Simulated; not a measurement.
## Ti3AlN: equilibrium cell

Method: plane-wave DFT with PAW (420 eV, 500 eV for r²SCAN). Each run relaxes cell and atoms to zero pressure from this start:

```
Ti Al N
1.0
     4.11701    0.00000    0.00000
     0.00000    4.11701    0.00000
     0.00000    0.00000    4.11701
Ti Al N
3 1 1
Direct
  0.50000 0.00000 0.50000
  0.50000 0.50000 0.00000
  0.00000 0.50000 0.50000
  0.00000 0.00000 0.00000
  0.50000 0.50000 0.50000
```

```
Γ-centred k-mesh : 10×10×10
occupation rule  : Gaussian smearing, 0.1 eV
spin treatment   : unpolarised
```

Lengths are those of the conventional cell, space group Pm-3m.

```csv
functional,a (Å),volume (Å³/atom),gap on mesh (eV)
LDA,4.051,13.29,metal
PBEsol,4.086,13.65,metal
PBE,4.127,14.05,metal
r2SCAN,4.112,13.90,metal
```

Cost: 4 runs of about 1.9 core-minutes in all, on Intel Xeon Platinum 8488C (Sapphire Rapids) (shared hosts).